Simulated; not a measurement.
## Cu2S (Fm-3m), symmetry broken, then relaxed

Computed with DFT PBE, scalar-relativistic, plane waves, PAW. The runs took a 420 eV cutoff, a Γ-centred 10×10×10 mesh and Gaussian smearing (0.15 eV). No spin polarisation. Energies are free energies at this smearing, counted from the undisturbed cell; pressure is positive in compression.

Zero of the scan (relaxed at this level; it needn't be the usual structure):

```xyz
3
Lattice="0.0000 2.7887 2.7887 2.7887 0.0000 2.7887 2.7887 2.7887 0.0000" Properties=species:S:1:pos:R:3 pbc="T T T"
Cu    4.1830    4.1830    4.1830
Cu    1.3943    1.3943    1.3943
S     0.0000    0.0000    0.0000
```

The atoms are displaced (Å, in the unstrained cell):

| atom | ux | uy | uz |
| --- | --- | --- | --- |
| Cu1 | -0.008 | 0.075 | -0.118 |
| Cu2 | 0.020 | -0.089 | -0.125 |
| S3 | -0.012 | 0.014 | 0.243 |

The cell is strained by (-0.0152, -0.0064, -0.0179, 0.0427, -0.0226, -0.0482) (xx, yy, zz, yz, xz, xy; engineering shear). Cell and atoms are then relaxed.

Problem. Does the relaxation return to the undisturbed structure?

Solution. No. It ends 43.2 meV/atom below it. The disturbance itself cost 65.2 meV/atom. The final space group reads Imm2 (tolerance 0.05 Å) and the volume changes by 8.46 %.

Final structure:

```xyz
3
Lattice="-0.1611 3.0616 2.7782 2.6163 -0.0006 2.6159 2.7778 3.0559 -0.1613" Properties=species:S:1:pos:R:3 pbc="T T T"
Cu    4.0967    4.8407    3.7525
Cu    1.4824    1.2738    1.1341
S     5.0479    3.0577    2.8009
```

The relaxation, step by step (energy from the first step; small jumps at an unchanged geometry come where the plane waves are selected anew for the new cell):

```
step  ΔE (meV/atom) largest force component (eV/Å) pressure (GPa)
   1            0.0                           0.910           11.36
   2          -47.1                           0.587            5.07
   3          -68.9                           0.273            0.61
   4          -93.1                           0.224           -0.82
   5          -67.9                           0.786           -0.12
   6         -102.6                           0.107            0.05
   7         -105.7                           0.007           -0.01
   8         -105.8                           0.001            0.02
   9         -108.2                           0.002            0.31
  10         -108.4                           0.005           -0.01
  11         -108.4                           0.005           -0.02
```

Frames along the relaxation (Å, eV/Å):

```xyz
3
Lattice="-0.099 2.830 2.798 2.715 -0.008 2.707 2.679 2.704 0.028" Properties=species:S:1:pos:R:3:forces:R:3 pbc="T T T" step=1
Cu    3.963    4.217    4.036    0.597   -0.679    0.185
Cu    1.347    1.290    1.259    0.313    0.336    0.639
S    -0.015    0.019    0.239   -0.910    0.343   -0.824
3
Lattice="-0.061 2.871 2.808 2.773 0.007 2.740 2.752 2.780 0.028" Properties=species:S:1:pos:R:3:forces:R:3 pbc="T T T" step=2
Cu    4.092    4.314    4.074    0.379   -0.420    0.064
Cu    1.399    1.321    1.263    0.208    0.145    0.313
S    -0.027    0.023    0.240   -0.587    0.274   -0.377
3
Lattice="-0.021 2.907 2.795 2.828 0.021 2.754 2.830 2.866 0.018" Properties=species:S:1:pos:R:3:forces:R:3 pbc="T T T" step=3
Cu    4.227    4.408    4.071    0.137   -0.123   -0.021
Cu    1.462    1.351    1.253    0.136   -0.007    0.081
S    -0.052    0.035    0.243   -0.273    0.130   -0.060
3
Lattice="-0.104 3.037 2.729 2.784 0.005 2.624 2.849 2.990 -0.062" Properties=species:S:1:pos:R:3:forces:R:3 pbc="T T T" step=4
Cu    4.196    4.682    3.844   -0.031    0.224    0.012
Cu    1.588    1.265    1.160    0.009   -0.026   -0.142
S    -0.256    0.084    0.288    0.022   -0.198    0.130
3
Lattice="-0.230 3.166 2.700 2.669 -0.024 2.499 2.807 3.091 -0.162" Properties=species:S:1:pos:R:3:forces:R:3 pbc="T T T" step=5
Cu    4.050    4.958    3.621   -0.113   -0.115    0.110
Cu    1.657    1.163    1.052   -0.216    0.786   -0.537
S    -0.462    0.113    0.363    0.329   -0.671    0.427
3
Lattice="-0.138 3.047 2.728 2.697 -0.007 2.599 2.806 3.020 -0.117" Properties=species:S:1:pos:R:3:forces:R:3 pbc="T T T" step=6
Cu    4.126    4.755    3.769    0.020    0.107   -0.005
Cu    1.547    1.260    1.127   -0.011   -0.015   -0.059
S    -0.307    0.045    0.314   -0.009   -0.092    0.064
3
Lattice="-0.153 3.056 2.771 2.631 -0.003 2.620 2.773 3.042 -0.145" Properties=species:S:1:pos:R:3:forces:R:3 pbc="T T T" step=7
Cu    4.098    4.819    3.771    0.007    0.002   -0.003
Cu    1.490    1.266    1.136   -0.002    0.001    0.000
S    -0.336    0.011    0.339   -0.006   -0.003    0.003
3
Lattice="-0.159 3.055 2.783 2.625 -0.001 2.623 2.771 3.037 -0.147" Properties=species:S:1:pos:R:3:forces:R:3 pbc="T T T" step=8
Cu    4.095    4.817    3.777    0.001   -0.001    0.000
Cu    1.482    1.266    1.142    0.000    0.001    0.001
S    -0.340    0.009    0.340    0.000    0.000    0.000
3
Lattice="-0.159 3.055 2.783 2.625 -0.001 2.623 2.771 3.037 -0.147" Properties=species:S:1:pos:R:3:forces:R:3 pbc="T T T" step=9
Cu    4.095    4.817    3.777    0.001    0.001   -0.001
Cu    1.482    1.266    1.142    0.000    0.000    0.000
S    -0.340    0.009    0.340   -0.002   -0.001    0.001
3
Lattice="-0.161 3.062 2.778 2.616 -0.001 2.616 2.778 3.056 -0.161" Properties=species:S:1:pos:R:3:forces:R:3 pbc="T T T" step=10
Cu    4.097    4.841    3.753    0.001    0.005   -0.001
Cu    1.482    1.274    1.134    0.000   -0.005    0.000
S    -0.346    0.002    0.346   -0.002    0.000    0.001
3
Lattice="-0.161 3.062 2.778 2.616 -0.001 2.616 2.778 3.056 -0.161" Properties=species:S:1:pos:R:3:forces:R:3 pbc="T T T" step=11
Cu    4.097    4.841    3.753    0.001    0.005   -0.001
Cu    1.482    1.274    1.134    0.000   -0.005    0.000
S    -0.346    0.002    0.346   -0.002   -0.001    0.002
```

Cost: 3 runs of about 15 core-minutes in all, on Arm Neoverse V1 (shared hosts).